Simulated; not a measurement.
## InCo3N: the effect of functional

InCo3N:

```
In Co N
1.0
     3.82710    0.00000    0.00000
     0.00000    3.82710    0.00000
     0.00000    0.00000    3.82710
In Co N
1 3 1
Direct
  0.00000 0.00000 0.00000
  0.00000 0.50000 0.50000
  0.50000 0.00000 0.50000
  0.50000 0.50000 0.00000
  0.50000 0.50000 0.50000
```

The cell comes from a database or a generator and needn't be the stable form of this composition.

Alike in all runs:

* Program: an electronic-structure code
* Task: band structure
* Potentials or basis: built-in PAW
* k mesh: 5 × 5 × 5
* Occupations: fermi-dirac, width 0.05 eV
* Spin: collinear spin, ferromagnetic start
* Starting moments: [0.0, 2.0, 2.0, 2.0, 0.0] μB

| functional | cutoff | pressure (GPa) | moment (μB) |
| --- | --- | --- | --- |
| LDA | 420 eV (not typed: the program's choice for these potentials) | -13.4 | 2.31 |
| PBE | 420 eV (not typed: the program's choice for these potentials) | 3.4 | 2.78 |
| PBEsol | 420 eV (not typed: the program's choice for these potentials) | -6.1 | 2.62 |
| RPBE | 420 eV (not typed: the program's choice for these potentials) | 8.8 | 2.91 |
| revPBE | 420 eV (not typed: the program's choice for these potentials) | 7.3 | 2.87 |
| BLYP | 420 eV (not typed: the program's choice for these potentials) | ? | ? |
| r2SCAN | 500 eV (not typed: the program's choice for these potentials) | -0.8 | 3.35 |

Question: What does the run with functional BLYP give?

Answer: Pressure 12.8 GPa; moment 2.64 μB.

Caveats: the PAW data sets come from PBE, with cores solved anew for the run's functional, which leaves a small shift of forces and pressure (some runs); the magnetic or orbital state may not be the lowest (some runs).

Wall times with 5 atoms in the input: RPBE band structure, 11 s; BLYP band structure, 11 s; PBEsol band structure, 11 s; PBE band structure, 11 s; revPBE band structure, 15 s; LDA band structure, 15 s; r2SCAN band structure, 28 s. They ran on 2 threads of Arm Neoverse V1. Launch command: `dft run input.yaml --threads 2 --pin off --max-ram 5632MiB --backend cpu --events-out ev --progress --plain --runs-dir out`. This isn't a like-for-like benchmark. The hosts were shared, so the times are rough. The program was a development build.
